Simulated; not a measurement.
Computed with DFT PBE+D3(BJ), scalar-relativistic, plane waves, PAW. All cells share a 420 eV cutoff and Γ-centred k meshes spaced at most about 0.3 Å⁻¹ (2π included). No spin polarisation.

Temperature and zero-point effects are left out.

Compare these two cells of SiO2, each relaxed at this level.

A.

```cif
data_structure
_symmetry_space_group_name_H-M 'Cmcm'
_symmetry_Int_Tables_number 63
_cell_length_a 2.8839
_cell_length_b 11.5407
_cell_length_c 3.5607
_cell_angle_alpha 90.000
_cell_angle_beta 90.000
_cell_angle_gamma 90.000
_cell_volume 118.51
loop_
_atom_site_label
_atom_site_type_symbol
_atom_site_symmetry_multiplicity
_atom_site_Wyckoff_symbol
_atom_site_fract_x
_atom_site_fract_y
_atom_site_fract_z
_atom_site_occupancy
Si1 Si 4 c 0.50000 0.59225 0.75000 1
O1 O 4 c 0.50000 0.55820 0.25000 1
O2 O 4 c 0.00000 0.66126 0.75000 1
```

B.

```cif
data_structure
_symmetry_space_group_name_H-M 'P-4m2'
_symmetry_Int_Tables_number 115
_cell_length_a 2.8260
_cell_length_b 2.8260
_cell_length_c 4.2154
_cell_angle_alpha 90.000
_cell_angle_beta 90.000
_cell_angle_gamma 90.000
_cell_volume 33.67
loop_
_atom_site_label
_atom_site_type_symbol
_atom_site_symmetry_multiplicity
_atom_site_Wyckoff_symbol
_atom_site_fract_x
_atom_site_fract_y
_atom_site_fract_z
_atom_site_occupancy
Si1 Si 1 a 0.00000 0.00000 0.00000 1
O1 O 2 g 0.00000 0.50000 0.20356 1
```

Question: Which would you expect to be lower, and how large is the difference?

Answer: A is lower, by 12 meV/atom. A has space group Cmcm (No. 63), 9.9 Å³/atom and a gap of 5.27 eV on its mesh; B has space group P-4m2 (No. 115), 11.2 Å³/atom and a gap of 5.09 eV. Counting O atoms around Si (those within 1.25 times the shortest such distance or 1.15 times the sum of covalent radii), A has Si 5 and B has Si 4. In A, around Si lie 5 O at 1.65–1.82 Å; O on its first site is surrounded by 3 Si at 1.74–1.82 Å; around O on its second site lie 2 Si at 1.65 Å. In B, around Si lie 4 O at 1.65 Å; O is surrounded by 2 Si at 1.65 Å. Origin: A, invented; B, invented, then shaken at random and relaxed again. Shaken at random and relaxed again, A came back. The lowest form computed isn't among them: it has space group P3_221 (No. 154), 12.6 Å³/atom, is reached from a cell as deposited in COD and lies 219 meV/atom below the best shown. Checks on A: no imaginary mode at Γ (other wave vectors untested). Checks on B: no imaginary mode at Γ (other wave vectors untested).

Kohn–Sham gaps at this level usually fall short of measured ones. Some structure types and database cells were kept out of the candidates from the start, so a known form may be missing.

The small preference for A does not mean that silica favours five-coordinate silicon; both cells lie far above the P3_221 form, which is α-quartz. There, corner-sharing tetrahedra form an open framework with wide, easily adjusted Si–O–Si angles. B keeps the tetrahedra and their normal 1.65 Å bonds, but folds them into a flat square net that forces the Si–O–Si angles well below their preferred range and brings neighbouring silicon atoms close together. Its strain therefore sits mainly at the bridging oxygen, not in the Si–O bond lengths.

A pays differently: silicon gains a fifth neighbour, but the bonds to three-coordinate oxygen stretch to 1.74–1.82 Å, as expected when oxygen shares its bonding among more cations. The two penalties nearly cancel. Both structures are stacks of separate layers, so the 12 meV/atom between them may reflect the dispersion term as much as the bonding within the layers. Since A is both denser and lower in energy, moderate compression should not favour B over it.
